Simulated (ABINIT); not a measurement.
# HfS2 (P-3m1) in ABINIT: a series of runs

Aim: see how the results for HfS2 move with the level of theory and the settings. Levels: PBEsol, LDA. Tasks: single point.

Program: ABINIT 10.8.3 (patched build). These are calculated values, not measurements. Logs are shortened: lines on timing, memory, paths and dates and some standing lists are left out, and cuts for length are marked. The log counts tension as positive stress, the text compression.

**Measured values to compare with.**

From “Stress-Tuned Optical Transitions in Layered 1T-MX2 (M= Hf, Zr, Sn; X= S, Se) Crystals”, 2022, arxiv:2210.12074, for a bulk crystal of HfS2: band gap 1.96 eV (indirect).

The runs below are set against these values where they give the same quantity.

## Step 1: The structure

The structure is trigonal, space group P-3m1 (No. 164). Conventional cell: a = 3.640 Å, b = 3.640 Å, c = 6.056 Å, α = 90.00°, β = 90.00°, γ = 120.00°. Hf (site symmetry -3m) is surrounded by 6 S at 2.54 Å. S (site symmetry 3m) is surrounded by 3 Hf at 2.54 Å.

The cell is a database's computed one.

## Step 2: Single point, PBEsol

Contents of run.abi:

```
# Pseudopotentials
pp_dirpath "./"
pseudos "Hf.GGA_PBE-JTH.xml, S.GGA_PBE-JTH.xml"

# Structure
acell 6.8779684858 6.8779684858 11.4433545989
rprim
     1.0000000000     0.0000000000     0.0000000000
    -0.5000000000     0.8660254038     0.0000000000
     0.0000000000     0.0000000000     1.0000000000
ntypat 2
znucl 72 16
natom 3
typat 1 2 2
xred
     0.0000000000     0.0000000000     0.0000000000
     0.3333333333     0.6666666667     0.2360479500
     0.6666666667     0.3333333333     0.7639520500

# Plane-wave basis
ecut 20.0
pawecutdg 40.0

# k points
kptopt 1
ngkpt 3 3 2
nshiftk 1
shiftk 0.0 0.0 0.0

# Exchange and correlation
ixc -116133

# Bands and occupations
nband 16
occopt 3
tsmear 0.00183747

# SCF cycle
nstep 100
tolvrs 1.0e-9

# Output
iomode 3
prtwf 0
prtden 0
prteig 0
prtebands 0
enunit 2
```

Potentials or basis: JTH PAW PBE v2.0.

On the command line:

```console
$ abinit run.abi > log 2>&1
```

run.abo:

```text
.Version 10.8.3 of ABINIT
 Symmetries : space group P-3 m 1 (#164); Bravais hP (primitive hexag.)
================================================================================
 Values of the parameters that define the memory need of the present run
     intxc =       0    ionmov =       0      iscf =      17    lmnmax =      18
     lnmax =       6     mgfft =      48  mpssoang =       3    mqgrid =    3258
     natom =       3  nloc_mem =       2    nspden =       1   nspinor =       1
    nsppol =       1      nsym =      12    n1xccc =       1    ntypat =       2
    occopt =       3   xclevel =       2
       mpw =        2016          nfft =       43200          nkpt =           6
 PAW method is used; the additional fine FFT grid is defined by:
   mgfftf=        72    nfftf =    115200
================================================================================
================================================================================

--------------------------------------------------------------------------------
------------- Echo of variables that govern the present computation ------------
--------------------------------------------------------------------------------
 -outvars: echo values of preprocessed input variables --------
            acell      6.8779684858E+00  6.8779684858E+00  1.1443354599E+01 Bohr
              amu      1.78490000E+02  3.20660000E+01
             ecut      2.00000000E+01 Hartree
           enunit           2
              ixc     -116133
         kptrlatt        3    0    0      0    3    0      0    0    2
          kptrlen      2.06339055E+01
            natom           3
            nband          16
            ngfft          30      30      48
          ngfftdg          40      40      72
             nkpt           6
            nstep         100
             nsym          12
           ntypat           2
           occopt           3
        pawecutdg      4.00000000E+01 Hartree
         pawxcdev           0
           prtden           0
        prtebands           0
           prteig           0
            prtwf           0
            rprim      1.0000000000E+00  0.0000000000E+00  0.0000000000E+00
                      -5.0000000000E-01  8.6602540380E-01  0.0000000000E+00
                       0.0000000000E+00  0.0000000000E+00  1.0000000000E+00
          spgroup         164
           tolvrs      1.00000000E-09
           tsmear      1.83747000E-03 Hartree
            typat      1  2  2
           useylm           1
           xangst      0.0000000000E+00  0.0000000000E+00  0.0000000000E+00
                       1.0173469168E-16  2.1013610927E+00  1.4294031062E+00
                       1.8198320888E+00  1.0506805463E+00  4.6261593597E+00
            xcart      0.0000000000E+00  0.0000000000E+00  0.0000000000E+00
                       1.9225070478E-16  3.9709969568E+00  2.7011803942E+00
                       3.4389842429E+00  1.9854984784E+00  8.7421742047E+00
             xred      0.0000000000E+00  0.0000000000E+00  0.0000000000E+00
                       3.3333333333E-01  6.6666666667E-01  2.3604795000E-01
                       6.6666666667E-01  3.3333333333E-01  7.6395205000E-01
            znucl       72.00000   16.00000

================================================================================

 chkinp: Checking input parameters for consistency.

================================================================================
== DATASET  1 ==================================================================

--- !DatasetInfo
iteration_state: {dtset: 1, }
dimensions: {natom: 3, nkpt: 6, mband: 16, nsppol: 1, nspinor: 1, nspden: 1, mpw: 2016, }
cutoff_energies: {ecut:  20.0, pawecutdg:  40.0, }
electrons: {nelect:   2.40000000E+01, charge:   0.00000000E+00, occopt:   3.00000000E+00, tsmear:   1.83747000E-03, }
meta: {optdriver: 0, ionmov: 0, optcell: 0, iscf: 17, paral_kgb: 0, }
...

 Real(R)+Recip(G) space primitive vectors, cartesian coordinates (Bohr,Bohr^-1):
 R(1)=  6.8779685  0.0000000  0.0000000  G(1)=  0.1453918  0.0839420  0.0000000
 R(2)= -3.4389842  5.9564954  0.0000000  G(2)=  0.0000000  0.1678840  0.0000000
 R(3)=  0.0000000  0.0000000 11.4433546  G(3)=  0.0000000  0.0000000  0.0873870
 Unit cell volume ucvol=  4.6881808E+02 bohr^3
 Angles (23,13,12)=  9.00000000E+01  9.00000000E+01  1.20000000E+02 degrees

 Coarse grid specifications (used for wave-functions):

 getcut: wavevector=  0.0000  0.0000  0.0000  ngfft=  30  30  48
         ecut(hartree)=     20.000   => boxcut(ratio)=   2.08357

 Fine grid specifications (used for densities):

 getcut: wavevector=  0.0000  0.0000  0.0000  ngfft=  40  40  72
         ecut(hartree)=     40.000   => boxcut(ratio)=   2.04270

--- Pseudopotential description ------------------------------------------------
[... 66 lines left out ...]
pressure_GPa:  -8.9759E-01
xred      :
- [  0.0000E+00,   0.0000E+00,   0.0000E+00, Hf]
- [  3.3333E-01,   6.6667E-01,   2.3605E-01,  S]
- [  6.6667E-01,   3.3333E-01,   7.6395E-01,  S]
cartesian_forces: # hartree/bohr
- [ -0.00000000E+00,   2.41094360E-28,  -0.00000000E+00, ]
- [ -0.00000000E+00,   6.02735899E-28,  -3.68396981E-03, ]
- [ -0.00000000E+00,  -8.43830259E-28,   3.68396981E-03, ]
force_length_stats: {min:   2.41094360E-28, max:   3.68396981E-03, mean:   2.45597987E-03, }
...

 Integrated electronic density in atomic spheres:
 ------------------------------------------------
 Atom  Sphere_radius  Integrated_density
    1        2.41119          9.40311901
    2        1.90380          3.60261222
    3        1.90380          3.60261222

================================================================================

 ----iterations are completed or convergence reached----

 Mean square residual over all n,k,spin=   27.258E-07; max=  20.405E-05
 reduced coordinates (array xred) for    3 atoms
       0.000000000000      0.000000000000      0.000000000000
       0.333333333333      0.666666666667      0.236047950000
       0.666666666667      0.333333333333      0.763952050000
 rms dE/dt=  1.9873E-02; max dE/dt=  4.2157E-02; dE/dt below (all hartree)
    1       0.000000000000      0.000000000000      0.000000000000
    2       0.000000000000     -0.000000000000      0.042156972859
    3       0.000000000000      0.000000000000     -0.042156972859

 cartesian coordinates (angstrom) at end:
    1      0.00000000000000     0.00000000000000     0.00000000000000
    2      0.00000000000000     2.10136109269176     1.42940310617541
    3      1.81983208876259     1.05068054634588     4.62615935973634

 cartesian forces (hartree/bohr) at end:
    1     -0.00000000000000     0.00000000000000    -0.00000000000000
    2     -0.00000000000000     0.00000000000000    -0.00368396980930
    3     -0.00000000000000    -0.00000000000000     0.00368396980930
 frms,max,avg= 1.7366400E-03 3.6839698E-03   0.000E+00  0.000E+00  0.000E+00 h/b

 cartesian forces (eV/Angstrom) at end:
    1     -0.00000000000000     0.00000000000000    -0.00000000000000
    2     -0.00000000000000     0.00000000000000    -0.18943734424305
    3     -0.00000000000000    -0.00000000000000     0.18943734424305
 frms,max,avg= 8.9301620E-02 1.8943734E-01   0.000E+00  0.000E+00  0.000E+00 e/A
 length scales=  6.877968485800  6.877968485800 11.443354598900 bohr
              =  3.639664177525  3.639664177525  6.055562465912 angstroms
 Fermi (or HOMO) energy (hartree) =   0.06319   Average Vxc (hartree)=  -0.35882
 Eigenvalues (hartree) for nkpt=   6  k points:
 kpt#   1, nband= 16, wtk=  0.05556, kpt=  0.0000  0.0000  0.0000 (reduced coord)
  -2.24012   -1.08890   -1.08316   -1.08316   -0.43604   -0.37421   -0.12810   -0.06041
  -0.06041    0.03913    0.04074    0.04074    0.11111    0.11111    0.13525    0.24593
      occupation numbers for kpt#   1
   2.00000    2.00000    2.00000    2.00000    2.00000    2.00000    2.00000    2.00000
   2.00000    2.00000    1.99999    1.99999    0.00000    0.00000    0.00000    0.00000
 prteigrs : prtvol=0 or 1, do not print more k-points.

 Fermi (or HOMO) energy (eV) =   1.71936   Average Vxc (eV)=  -9.76400
 Eigenvalues (   eV  ) for nkpt=   6  k points:
 kpt#   1, nband= 16, wtk=  0.05556, kpt=  0.0000  0.0000  0.0000 (reduced coord)
 -60.95676  -29.63050  -29.47433  -29.47433  -11.86532  -10.18274   -3.48573   -1.64387
  -1.64387    1.06491    1.10865    1.10865    3.02333    3.02333    3.68023    6.69210
 prteigrs : prtvol=0 or 1, do not print more k-points.

--- !EnergyTerms
iteration_state     : {dtset: 1, }
comment             : Components of total free energy in Hartree
kinetic             :  1.41275034866583E+01
hartree             :  1.75819328150545E+01
xc                  : -1.62499742056434E+01
Ewald energy        : -4.65583702363264E+01
psp_core            :  5.08333655752353E+00
local_psp           : -2.89812881203854E+01
PAW spherical_terms : -1.58668983241302E+01
internal            : -7.08637580272490E+01
'-kT*entropy'       : -7.72652627247255E-08
total_energy        : -7.08637581045143E+01
total_energy_eV     : -1.92830109262371E+03
...

--- !EnergyTermsDC
iteration_state     : {dtset: 1, }
comment             : '"Double-counting" decomposition of free energy'
band_energy         : -1.31321932227432E+01
Ewald energy        : -4.65583702363264E+01
psp_core            :  5.08333655752353E+00
xc_dc               : -2.23419437968398E+01
PAW spherical_terms :  6.08541523240099E+00
internal            : -7.08637554659848E+01
'-kT*entropy'       : -7.72652627247255E-08
total_energy_dc     : -7.08637555432501E+01
total_energy_dc_eV  : -1.92830102292816E+03
...

--- !EnergyTermsWithPAWCore
iteration_state     : {dtset: 1, }
comment             : 'Components of total free energy, including PAW core contributions'
Total energy        : -1.58712898765309E+04
Total energy DC     : -1.58712898739696E+04
Total energy (eV)   : -4.31879799052210E+05
Total energy DC (eV): -4.31879798982514E+05
...

 Cartesian components of stress tensor (hartree/bohr^3)
  sigma(1 1)=  2.17298875E-05  sigma(3 2)=  0.00000000E+00
  sigma(2 2)=  2.17298871E-05  sigma(3 1)=  0.00000000E+00
  sigma(3 3)=  4.80660244E-05  sigma(2 1)=  0.00000000E+00

-Cartesian components of stress tensor (GPa)         [Pressure= -8.9759E-01 GPa]
- sigma(1 1)=  6.39315362E-01  sigma(3 2)=  0.00000000E+00
- sigma(2 2)=  6.39315351E-01  sigma(3 1)=  0.00000000E+00
- sigma(3 3)=  1.41415126E+00  sigma(2 1)=  0.00000000E+00

== END DATASET(S) ==============================================================
================================================================================

 -outvars: echo values of variables after computation  --------
            acell      6.8779684858E+00  6.8779684858E+00  1.1443354599E+01 Bohr
           etotal     -7.0863755543E+01
            fcart     -0.0000000000E+00  2.4109435959E-28 -0.0000000000E+00
                      -0.0000000000E+00  6.0273589897E-28 -3.6839698093E-03
                      -0.0000000000E+00 -8.4383025856E-28  3.6839698093E-03
            rprim      1.0000000000E+00  0.0000000000E+00  0.0000000000E+00
                      -5.0000000000E-01  8.6602540380E-01  0.0000000000E+00
                       0.0000000000E+00  0.0000000000E+00  1.0000000000E+00
           strten      2.1729887494E-05  2.1729887104E-05  4.8066024353E-05
                       0.0000000000E+00  0.0000000000E+00  0.0000000000E+00
           xangst      0.0000000000E+00  0.0000000000E+00  0.0000000000E+00
                       1.0173469168E-16  2.1013610927E+00  1.4294031062E+00
                       1.8198320888E+00  1.0506805463E+00  4.6261593597E+00
             xred      0.0000000000E+00  0.0000000000E+00  0.0000000000E+00
                       3.3333333333E-01  6.6666666667E-01  2.3604795000E-01
                       6.6666666667E-01  3.3333333333E-01  7.6395205000E-01
 Calculation completed.
```

It took 14 s on 1 thread of Arm Neoverse V2, shared host; peak memory 0.11 GiB.

Results:

```
Free energy                                           : -1928.3010 eV
Pressure                                              : -0.9 GPa
Largest force                                         : 0.189 eV/Å
Band gap on the k mesh                                : 1.26 eV, indirect (least direct gap 1.91 eV)
Valence electrons inside the program's atomic spheres : Hf 9.40; S 3.60
```

Forces on the atoms (eV/Å):
```
Hf   0.000  0.000  0.000
S    0.000  0.000 -0.189
S    0.000  0.000  0.189
```

Caveat: the k mesh is coarse (spacing up to 0.66 Å⁻¹), so the values aren't converged; the PAW data sets were made with another functional, which shifts forces and pressure a little; spin-orbit coupling is left out, which moves the levels of the heavy elements; an odd mesh through Γ misses points on the zone boundary, where band edges often lie; this functional lacks dispersion, which binds the layers, so the pressure and a relaxed spacing across them are unreliable. A hybrid or GW would open this gap; PBEsol tends to underestimate it.

## Step 3: Single point, LDA

Contents of run.abi:

```
# Pseudopotentials
pp_dirpath "./"
pseudos "Hf.LDA_PW-JTH.xml, S.LDA_PW-JTH.xml"

# Structure
acell 3*1.0 Angstrom
rprim
     3.6396641800     0.0000000000     0.0000000000
    -1.8198320900     3.1520416411     0.0000000000
     0.0000000000     0.0000000000     6.0555624700
ntypat 2
znucl 72 16
natom 3
typat 1 2 2
xcart
     0.0000000000     0.0000000000     0.0000000000
    -0.0000000002     2.1013610942     1.4294031071
     1.8198320902     1.0506805469     4.6261593629 Angstrom

# Plane-wave basis
ecut 20.0
pawecutdg 40.0

# k points
kptopt 1
ngkpt 6 6 4
nshiftk 1
shiftk 0.0 0.0 0.0

# Exchange and correlation
ixc 7

# Bands and occupations
nband 16
occopt 3
tsmear 0.05 eV

# SCF cycle
nstep 100
tolvrs 1.0e-9

# Output
iomode 3
prtwf 0
prteig 0
prtebands 0
enunit 1
prtden 1
prtvha 1
prtvclmb 1
prtpot 1
```

Potentials or basis: JTH PAW LDA v2.0.

On the command line:

```console
$ abinit run.abi > log 2>&1
```

Wall time 21 s (1 thread of Arm Neoverse V2, shared host); peak memory 0.11 GiB.

The run converged. Its results:

```yaml
Free_energy: -1937.1481 eV
Pressure: -4.2 GPa
Largest_force: 0.271 eV/Å
Band_gap_on_the_k_mesh: 1.06 eV, indirect (least direct gap 1.83 eV)
Valence_electrons_inside_the_program's_atomic_spheres: Hf 9.44; S 3.60
```

Forces on the atoms (eV/Å):
```
Hf   0.000  0.000  0.000
S    0.000  0.000 -0.271
S    0.000  0.000  0.271
```

Stress tensor (GPa, compression positive):
```
-4.74  0.00  0.00
 0.00 -4.74  0.00
 0.00  0.00 -3.23
```

Levels at points of the mesh, in eV from the valence-band top:
| k point | band 10 | band 11 | band 12 | band 13 | band 14 | band 15 |
| --- | --- | --- | --- | --- | --- | --- |
| (0.00, 0.00, 0.00) | -0.04 | 0.00 | 0.00 | 1.90 | 1.90 | 2.56 |
| (0.50, 0.00, 0.00) | -2.40 | -1.75 | -1.21 | 1.22 | 3.92 | 3.93 |
| (0.00, 0.00, 0.50) | -1.66 | -0.09 | -0.09 | 1.87 | 1.87 | 2.81 |
| (0.50, 0.00, 0.50) | -2.28 | -1.02 | -0.87 | 1.06 | 3.91 | 3.96 |

Caveat: spin-orbit coupling is left out, which moves the levels of the heavy elements.

## Step 4: Comparison with measurements

Step 3. A measured gap of HfS2 is 1.96 eV (indirect; quoted in “Stress-Tuned Optical Transitions in Layered 1T-MX2 (M= Hf, Zr, Sn; X= S, Se) Crystals”, 2022, arxiv:2210.12074); the calculated 1.06 eV misses it by -0.90 eV. Spin-orbit coupling on Hf is left out. The value is that of LDA on a finite k mesh, which can miss the band edges, without temperature or zero-point motion. Semilocal functionals fall short of measured gaps as a rule. The cell is a database's relaxed one, not the measured one, which moves gaps too.
